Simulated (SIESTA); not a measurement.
**TiS2 under changes of volume**

One of the cells (19.139 Å³/atom); the others are scaled copies at fixed shape and fractional positions:

```
Ti S
1.0
     3.41200    0.00000    0.00000
    -1.70600    2.95488    0.00000
     0.00000    0.00000    5.69500
Ti S
1 2
Cartesian
  0.0000 0.0000 0.0000
  1.7060 0.9850 4.2713
  0.0000 1.9699 1.4238
```

```yaml
Program: SIESTA 5.4.2
Functional: LDA
Potentials_or_basis: PseudoDojo 0.4 standard (LDA files)
Basis: DZP (energy shift 0.003 Ry; two zetas on semicore shells)
Grid_cutoff: 800 Ry
Energy_shift: 0.003 Ry
k_mesh: 9 × 9 × 5
Occupations: fermi-dirac, width 0.05 eV
Spin: no spin polarisation
```

```csv
volume (Å³/atom),energy over the lowest point (meV/atom),pressure (GPa),largest force (eV/Å)
17.991,0.00,0.8,0.533
18.374,0.94,-1.5,0.273
18.756,7.12,-3.6,0.029
19.139,18.06,-5.5,0.198
19.522,33.26,-7.2,0.406
19.905,?,?,?
20.287,74.75,-10.1,0.784
```

What does the run at 19.905 Å³/atom give?

Energy over the lowest point 52.28 meV/atom; pressure -8.7 GPa; largest force 0.602 eV/Å.

Worked out: A Birch-Murnaghan fit of order 3 (a polynomial in V^(-2/3)) to the other rows has its minimum at 18.12 Å³/atom with B0 = V·E''(V) = 112 GPa and B' = 4.0 at fixed shape and positions, which overstates the stiffness. It gives 52.31 meV/atom at 19.905 Å³/atom, against the run's 52.28, and -dE/dV = -8.7 GPa, against -8.7.

Energies are extrapolated to zero smearing.

Caveats: the basis of atomic orbitals isn't converged, which shifts pressures, moduli and gaps.

Time and hardware: 7 timed runs behind this (LDA single point; inputs of 3 atoms) needed 1.8 to 2.2 min of wall time each (median 2.2 min), on one thread of Intel Xeon at 2.5 GHz (Skylake/Cascade Lake). Launch command of the longest: `siesta < TiS2.fdf > TiS2.out 2>&1`. The hosts were shared, so the times are rough.
